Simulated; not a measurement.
Input and command of a calculation (plane waves; scalar-relativistic PAW potentials unless the input names others):

```yaml
crystal:
  lattice:
    - [2.1210576884, 1.2245932274, 20.4807381026]
    - [-2.1210576884, 1.2245932274, 20.4807381026]
    - [0.0, -2.4491864548, 20.4807381026]
  atoms:
    - { symbol: Cd, position: [0.5555307359, 0.5555307359, 0.5555307359] }
    - { symbol: Cd, position: [0.0, 0.0, 0.0] }
    - { symbol: Cd, position: [0.4444692641, 0.4444692641, 0.4444692641] }
    - { symbol: I, position: [0.6385101373, 0.6385101373, 0.6385101373] }
    - { symbol: I, position: [0.3614898627, 0.3614898627, 0.3614898627] }
    - { symbol: I, position: [0.8607121959, 0.8607121959, 0.8607121959] }
    - { symbol: I, position: [0.1392878041, 0.1392878041, 0.1392878041] }
    - { symbol: I, position: [0.7496368627, 0.7496368627, 0.7496368627] }
    - { symbol: I, position: [0.2503631373, 0.2503631373, 0.2503631373] }
basis:
  ecutwfc: 420
kpoints:
  mp_grid: { grid: [9, 9, 9] }
hamiltonian:
  xc: pbe
  dispersions: d3bj
scf:
  occupations: { method: gaussian, width: 0.02 }
  max_iter: 75
output:
  forces: true
  eigenvalues: true
  stress: true
```

```bash
dft run input.yaml --threads 1 --pin off --max-ram 3072MiB --backend cpu --events-out ev --progress --plain --runs-dir out
```

Task: What will the program do with this input?

Result: The program refuses it, because of a misspelt key (the key hamiltonian.dispersion typed as dispersions). With the key spelt rightly it is accepted.

Abridged log:
```
Error: YAML parse error: error: line 22 column 3: unknown field `dispersions`, expected one of xc, dispersion, noncollinear_xc, pseudopotentials, hubbard, deformation_potential_offset, integrals
  --> <input>:22:3
   |
20 | hamiltonian:
21 |   xc: pbe
22 |   dispersions: d3bj
   |   ^ unknown field `dispersions`, expected one of xc, dispersion, noncollinear_xc, pseudopotentials, hubbard, deformation_potential_offset, integrals
23 | scf:
24 |   occupations: { method: gaussian, width: 0.02 }
   |
```